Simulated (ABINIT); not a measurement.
# Ti2Sn (P6_3/mmc) in ABINIT: notebook

Aim: see how the results for Ti2Sn move with the level of theory and the settings. Levels: LDA, PBEsol. Tasks: band structure.

All numbers are computed with ABINIT 10.8.3 (patched build); they aren't measurements. Logs are shortened: lines on timing, memory, paths and dates and some standing lists are left out, and cuts for length are marked. The log counts tension as positive stress, the text compression.

### 1 The structure

Symmetry: P6_3/mmc, No. 194, hexagonal system. The conventional cell has a = 4.653 Å, b = 4.653 Å, c = 5.700 Å, α = 90.00°, β = 90.00°, γ = 120.00°. Around Sn (site symmetry -6m2) lie 11 Ti at 2.69 to 3.04 Å. Around Ti (site symmetry -3m) lie 8 Ti at 2.85 to 3.04 Å and 6 Sn at 3.04 Å. Ti (site symmetry -6m2) has 5 Sn at 2.69 to 2.85 Å and 6 Ti at 3.04 Å as nearest neighbours.

### 2 Band structure, LDA

Contents of run.abi:

```
# Datasets: ground state, then fixed potential
ndtset 2

# Pseudopotentials
pp_dirpath "./"
pseudos "Sn.LDA_PW-JTH.xml, Ti.LDA_PW-JTH.xml"

# Structure
acell 8.7928956579 8.7928956579 10.7714389104
rprim
     1.0000000000     0.0000000000     0.0000000000
    -0.5000000000     0.8660254038     0.0000000000
     0.0000000000     0.0000000000     1.0000000000
ntypat 2
znucl 50 22
natom 6
typat 1 1 2 2 2 2
xred
     0.6666666667     0.3333333333     0.7500000000
     0.3333333333     0.6666666667     0.2500000000
     0.0000000000     0.0000000000     0.5000000000
     0.0000000000     0.0000000000     0.0000000000
     0.6666666667     0.3333333333     0.2500000000
     0.3333333333     0.6666666667     0.7500000000

# Plane-wave basis
ecut 22.0
pawecutdg 44.0

# Exchange and correlation
ixc 7

# Bands and occupations
occopt 3
tsmear 0.05 eV

# SCF cycle
nstep 100

# Output
iomode 3
prtwf 0
prteig 0
prtebands 0
prtden1 1
prtvha1 1
prtvclmb1 1
prtpot1 1

# Dataset 1
kptopt1 1
ngkpt1 7 7 5
nshiftk1 1
shiftk1 0.0 0.0 0.0
nband1 46
tolvrs1 1.0e-9

# Dataset 2: bands along G-M-K-G-A-L-H-A
iscf2 -2
getden2 1
nband2 52
nbdbuf2 4
tolwfr2 1.0e-11
kptopt2 -7
ndivsm2 8
prteig2 1
prtvol2 -3
kptbounds2
     0.0000000000     0.0000000000     0.0000000000
     0.5000000000     0.0000000000     0.0000000000
     0.3333333333     0.3333333333     0.0000000000
     0.0000000000     0.0000000000     0.0000000000
     0.0000000000     0.0000000000     0.5000000000
     0.5000000000     0.0000000000     0.5000000000
     0.3333333333     0.3333333333     0.5000000000
     0.0000000000     0.0000000000     0.5000000000
```

Potentials or basis: JTH PAW LDA v2.0.

On the command line:

```sh
$ abinit run.abi > log 2>&1
```

run.abo:

```text
.Version 10.8.3 of ABINIT
 DATASET    1 : space group P6_3/m m c (#194); Bravais hP (primitive hexag.)
================================================================================
 Values of the parameters that define the memory need for DATASET  1.
     intxc =       0    ionmov =       0      iscf =      17    lmnmax =      18
     lnmax =       6     mgfft =      48  mpssoang =       3    mqgrid =    3217
     natom =       6  nloc_mem =       2    nspden =       1   nspinor =       1
    nsppol =       1      nsym =      24    n1xccc =       1    ntypat =       2
    occopt =       3   xclevel =       1
       mpw =        3569          nfft =       76800          nkpt =          24
 PAW method is used; the additional fine FFT grid is defined by:
   mgfftf=        72    nfftf =    209952
================================================================================
================================================================================

 DATASET    2 : space group P6_3/m m c (#194); Bravais hP (primitive hexag.)
================================================================================
 Values of the parameters that define the memory need for DATASET  2.
     intxc =       0    ionmov =       0      iscf =      -2    lmnmax =      18
     lnmax =       6     mgfft =      48  mpssoang =       3    mqgrid =    3217
     natom =       6  nloc_mem =       2    nspden =       1   nspinor =       1
    nsppol =       1      nsym =      24    n1xccc =       1    ntypat =       2
    occopt =       3   xclevel =       1
       mpw =        3610          nfft =       76800          nkpt =          87
 PAW method is used; the additional fine FFT grid is defined by:
   mgfftf=        72    nfftf =    209952
================================================================================
================================================================================

--------------------------------------------------------------------------------
------------- Echo of variables that govern the present computation ------------
--------------------------------------------------------------------------------
 -outvars: echo values of preprocessed input variables --------
            acell      8.7928956579E+00  8.7928956579E+00  1.0771438910E+01 Bohr
              amu      1.18710000E+02  4.78800000E+01
             ecut      2.20000000E+01 Hartree
           getden1          0
           getden2          1
             iscf1         17
             iscf2         -2
              ixc           7
           jdtset        1    2
           kptopt1          1
           kptopt2         -7
         kptrlatt        7    0    0      0    7    0      0    0    5
          kptrlen1     5.38571946E+01
          kptrlen2     3.00000000E+01
            natom           6
            nband1         46
            nband2         52
           nbdbuf1          0
           nbdbuf2          4
           ndtset           2
           ndivsm1          0
           ndivsm2          8
            ngfft          40      40      48
          ngfftdg          54      54      72
             nkpt1         24
             nkpt2         87
            nstep         100
             nsym          24
           ntypat           2
           occopt           3
        pawecutdg      4.40000000E+01 Hartree
        prtebands           0
           prteig1          0
           prteig2          1
           prtpot1          1
           prtpot2          0
         prtvclmb1          1
         prtvclmb2          0
           prtvha1          1
           prtvha2          0
           prtvol1          0
           prtvol2         -3
            prtwf           0
            rprim      1.0000000000E+00  0.0000000000E+00  0.0000000000E+00
                      -5.0000000000E-01  8.6602540380E-01  0.0000000000E+00
                       0.0000000000E+00  0.0000000000E+00  1.0000000000E+00
           shiftk1     0.00000000E+00  0.00000000E+00  0.00000000E+00
           shiftk2     5.00000000E-01  5.00000000E-01  5.00000000E-01
          spgroup         194
           tolvrs1     1.00000000E-09
           tolvrs2     0.00000000E+00
           tolwfr1     0.00000000E+00
           tolwfr2     1.00000000E-11
           tsmear      1.83746611E-03 Hartree
            typat      1  1  2  2  2  2
[... 1783 lines left out ...]
  2.9254E-01  2.9254E-01  3.4309E-01  3.4309E-01  3.7898E-01  3.7898E-01
  3.7898E-01  3.7898E-01  3.9299E-01  3.9299E-01  3.9299E-01  3.9299E-01
  4.2119E-01  4.2119E-01  5.0312E-01  5.0312E-01

--- !ResultsGS
iteration_state: {dtset: 2, }
comment   : Summary of ground state results
lattice_vectors:
- [  8.7928957,   0.0000000,   0.0000000, ]
- [ -4.3964478,   7.6148710,   0.0000000, ]
- [  0.0000000,   0.0000000,  10.7714389, ]
lattice_lengths: [   8.79290,    8.79290,   10.77144, ]
lattice_angles: [ 90.000,  90.000, 120.000, ] # degrees, (23, 13, 12)
lattice_volume:   7.2122072E+02
convergence: {deltae:  0.000E+00, res2:  0.000E+00, residm:  9.990E-12, diffor:  0.000E+00, }
etotal    :  -3.74736323E+02
entropy   :   0.00000000E+00
fermie    :   3.17329219E-01
cartesian_stress_tensor: null
pressure_GPa: null
xred      :
- [  6.6667E-01,   3.3333E-01,   7.5000E-01, Sn]
- [  3.3333E-01,   6.6667E-01,   2.5000E-01, Sn]
- [ -1.8504E-17,  -5.5511E-17,   5.0000E-01, Ti]
- [ -1.8504E-17,  -5.5511E-17,   0.0000E+00, Ti]
- [  6.6667E-01,   3.3333E-01,   2.5000E-01, Ti]
- [  3.3333E-01,   6.6667E-01,   7.5000E-01, Ti]
cartesian_forces: null
force_length_stats: {min: null, max: null, mean: null, }
...

 Integrated electronic density in atomic spheres:
 ------------------------------------------------
 Atom  Sphere_radius  Integrated_density
    1        2.51086         12.23897601
    2        2.51086         12.23897601
    3        2.30803         10.16294390
    4        2.30803         10.16294390
    5        2.30803         10.23846977
    6        2.30803         10.23846977

================================================================================

 ----iterations are completed or convergence reached----

 Mean square residual over all n,k,spin=   55.236E-13; max=  99.903E-13
 reduced coordinates (array xred) for    6 atoms
       0.666666666667      0.333333333333      0.750000000000
       0.333333333333      0.666666666667      0.250000000000
      -0.000000000000     -0.000000000000      0.500000000000
      -0.000000000000     -0.000000000000      0.000000000000
       0.666666666667      0.333333333333      0.250000000000
       0.333333333333      0.666666666667      0.750000000000

 cartesian coordinates (angstrom) at end:
    1      2.32649999842599     1.34320540038504     4.27499999711293
    2      0.00000000000000     2.68641080077008     1.42499999903764
    3      0.00000000000000    -0.00000000000000     2.84999999807529
    4      0.00000000000000    -0.00000000000000     0.00000000000000
    5      2.32649999842599     1.34320540038504     1.42499999903764
    6      0.00000000000000     2.68641080077008     4.27499999711293
 length scales=  8.792895657900  8.792895657900 10.771438910400 bohr
              =  4.652999996852  4.652999996852  5.699999996151 angstroms
 Eigenvalues (hartree) for nkpt=  87  k points:
 kpt#   1, nband= 52, wtk=  1.00000, kpt=  0.0000  0.0000  0.0000 (reduced coord)
  -1.75124   -1.75073   -1.74593   -1.74437   -0.89667   -0.89574   -0.89257   -0.89257
  -0.89110   -0.88951   -0.88951   -0.88512   -0.88512   -0.88351   -0.88351   -0.87488
  -0.45590   -0.45589   -0.45429   -0.45429   -0.45328   -0.45328   -0.45308   -0.45308
  -0.45251   -0.45251   -0.05272    0.05047    0.16035    0.19810    0.19810    0.24883
   0.24883    0.26646    0.27321    0.27321    0.28700    0.28700    0.34979    0.34979
   0.36383    0.37237    0.39110    0.39110    0.39151    0.39151    0.40572    0.42459
   0.42459    0.44037    0.45638    0.48480
 kpt#   2, nband= 52, wtk=  1.00000, kpt=  0.0357  0.0000  0.0000 (reduced coord)
  -1.75123   -1.75073   -1.74594   -1.74437   -0.89668   -0.89574   -0.89259   -0.89256
  -0.89123   -0.88950   -0.88937   -0.88512   -0.88510   -0.88354   -0.88350   -0.87488
  -0.45590   -0.45589   -0.45429   -0.45429   -0.45328   -0.45328   -0.45309   -0.45309
  -0.45252   -0.45251   -0.05229    0.05036    0.16070    0.19819    0.19840    0.24592
   0.24893    0.26872    0.27284    0.27341    0.28644    0.28702    0.34961    0.34964
   0.36355    0.37273    0.39012    0.39043    0.39077    0.39145    0.40764    0.42430
   0.42450    0.44116    0.45593    0.47956
 kpt#   3, nband= 52, wtk=  1.00000, kpt=  0.0714  0.0000  0.0000 (reduced coord)
[... 665 lines left out ...]
  -0.89119   -0.89119   -0.88421   -0.88421   -0.88416   -0.88416   -0.88302   -0.88302
  -0.45537   -0.45537   -0.45368   -0.45368   -0.45368   -0.45368   -0.45287   -0.45287
  -0.45287   -0.45287   -0.01078   -0.01078    0.20946    0.20946    0.21279    0.21279
   0.22557    0.22557    0.29264    0.29264    0.29273    0.29273    0.34333    0.34333
   0.37817    0.37817    0.37831    0.37831    0.39255    0.39255    0.39310    0.39310
   0.42192    0.42192    0.49929    0.49955
 kpt#  87, nband= 52, wtk=  1.00000, kpt=  0.0000  0.0000  0.5000 (reduced coord)
  -1.75096   -1.75096   -1.74518   -1.74518   -0.89635   -0.89635   -0.89119   -0.89119
  -0.89119   -0.89119   -0.88416   -0.88416   -0.88416   -0.88416   -0.88306   -0.88306
  -0.45537   -0.45537   -0.45368   -0.45368   -0.45368   -0.45368   -0.45287   -0.45287
  -0.45287   -0.45287   -0.01115   -0.01115    0.21256    0.21256    0.21256    0.21256
   0.22315    0.22315    0.29254    0.29254    0.29254    0.29254    0.34309    0.34309
   0.37898    0.37898    0.37898    0.37898    0.39299    0.39299    0.39299    0.39299
   0.42119    0.42119    0.50312    0.50312

== END DATASET(S) ==============================================================
================================================================================

 -outvars: echo values of variables after computation  --------
            acell      8.7928956579E+00  8.7928956579E+00  1.0771438910E+01 Bohr
           etotal1    -3.7473632262E+02
            fcart1    -1.7353012619E-28 -2.4162907458E-28 -0.0000000000E+00
                       1.3269950827E-28  2.1805550633E-28 -0.0000000000E+00
                       1.0207654482E-29  5.8933920629E-30 -0.0000000000E+00
                       1.0207654482E-29  5.8933920629E-30 -0.0000000000E+00
                      -1.1228419930E-28 -2.0626872220E-28 -0.0000000000E+00
                       1.3269950827E-28  2.1805550633E-28 -0.0000000000E+00
            rprim      1.0000000000E+00  0.0000000000E+00  0.0000000000E+00
                      -5.0000000000E-01  8.6602540380E-01  0.0000000000E+00
                       0.0000000000E+00  0.0000000000E+00  1.0000000000E+00
           strten1     6.3195257722E-05  6.3195256939E-05  2.9475678011E-04
                       0.0000000000E+00  0.0000000000E+00  0.0000000000E+00
           xangst      2.3264999984E+00  1.3432054004E+00  4.2749999971E+00
                       2.3987136293E-17  2.6864108008E+00  1.4249999990E+00
                       4.3048897751E-17 -2.2368863435E-16  2.8499999981E+00
                       4.3048897751E-17 -2.2368863435E-16  0.0000000000E+00
                       2.3264999984E+00  1.3432054004E+00  1.4249999990E+00
                       2.3987136293E-17  2.6864108008E+00  4.2749999971E+00
             xred      6.6666666667E-01  3.3333333333E-01  7.5000000000E-01
                       3.3333333333E-01  6.6666666667E-01  2.5000000000E-01
                      -1.8503717077E-17 -5.5511151231E-17  5.0000000000E-01
                      -1.8503717077E-17 -5.5511151231E-17  0.0000000000E+00
                       6.6666666667E-01  3.3333333333E-01  2.5000000000E-01
                       3.3333333333E-01  6.6666666667E-01  7.5000000000E-01
 Calculation completed.
```

Run time: 15 min. Hardware: 1 thread of Arm Neoverse V2, shared host; peak memory 0.37 GiB.

What came out:

* Free energy: -10197.0948 eV
* Pressure: -4.1 GPa
* Band gap along the path: 0.23 eV, indirect (least direct gap 0.37 eV)
* Valence electrons inside the program's atomic spheres: Sn 12.24; Ti 10.16, 10.24

Levels at the corners of the path, in eV from the Fermi level:
```tsv
point	band 34	band 35	band 36	band 37	band 38	band 39	band 40	band 41	band 42	band 43
Γ	-1.38	-1.20	-1.20	-0.83	-0.83	0.88	0.88	1.27	1.50	2.01
M	-1.77	-1.74	-0.69	-0.55	-0.11	0.26	0.27	0.53	0.54	1.15
K	-1.60	-0.82	-0.74	-0.37	-0.37	0.45	0.50	0.50	0.69	1.13
Γ	-1.38	-1.20	-1.20	-0.83	-0.83	0.88	0.88	1.27	1.50	2.01
A	-2.56	-0.67	-0.67	-0.67	-0.67	0.70	0.70	1.68	1.68	1.68
L	-2.23	-0.60	-0.60	-0.38	-0.38	0.28	0.28	0.70	0.70	1.38
H	-1.93	-0.35	-0.35	-0.29	-0.29	0.13	0.13	0.68	0.68	1.42
A	-2.56	-0.67	-0.67	-0.67	-0.67	0.70	0.70	1.68	1.68	1.68
```

Caveat: spin-orbit coupling is left out, which moves the levels of the heavy elements.

### 3 Band structure, PBEsol

Edit run.abi of step 2 so:

```diff
@@ -5,3 +5,3 @@
 pp_dirpath "./"
-pseudos "Sn.LDA_PW-JTH.xml, Ti.LDA_PW-JTH.xml"
+pseudos "Sn.GGA_PBE-JTH.xml, Ti.GGA_PBE-JTH.xml"
 
@@ -28,5 +28,6 @@
 pawecutdg 44.0
+pawxcdev 0
 
 # Exchange and correlation
-ixc 7
+ixc -116133
```

Potentials or basis: JTH PAW PBE v2.0.

On the command line:

```sh
$ abinit run.abi > log 2>&1
```

It took 16 min on 1 thread of Arm Neoverse V2, shared host; peak memory 0.39 GiB.

Results (log left out):

```yaml
Free_energy: -10173.9104 eV
Pressure: -0.3 GPa
Band_gap_along_the_path: 0.23 eV, indirect (least direct gap 0.36 eV)
Valence_electrons_inside_the_program's_atomic_spheres: Sn 12.22; Ti 10.14, 10.22
```

Stress tensor (GPa, compression positive):
```
 2.03  0.00  0.00
 0.00  2.03  0.00
 0.00  0.00 -4.97
```

Levels at the corners of the path, in eV from the Fermi level:
```
point  band 36  band 37  band 38  band 39  band 40  band 41
    Γ    -1.22    -0.86    -0.86     0.89     0.89     1.28
    M    -0.69    -0.58    -0.10     0.27     0.29     0.51
    K    -0.75    -0.39    -0.39     0.46     0.51     0.51
    Γ    -1.22    -0.86    -0.86     0.89     0.89     1.28
    A    -0.69    -0.69    -0.69     0.70     0.70     1.69
    L    -0.62    -0.39    -0.39     0.28     0.28     0.71
    H    -0.37    -0.30    -0.30     0.14     0.14     0.69
    A    -0.69    -0.69    -0.69     0.70     0.70     1.69
```

Caveat: the PAW data sets were made with another functional, which shifts forces and pressure a little; spin-orbit coupling is left out, which moves the levels of the heavy elements.
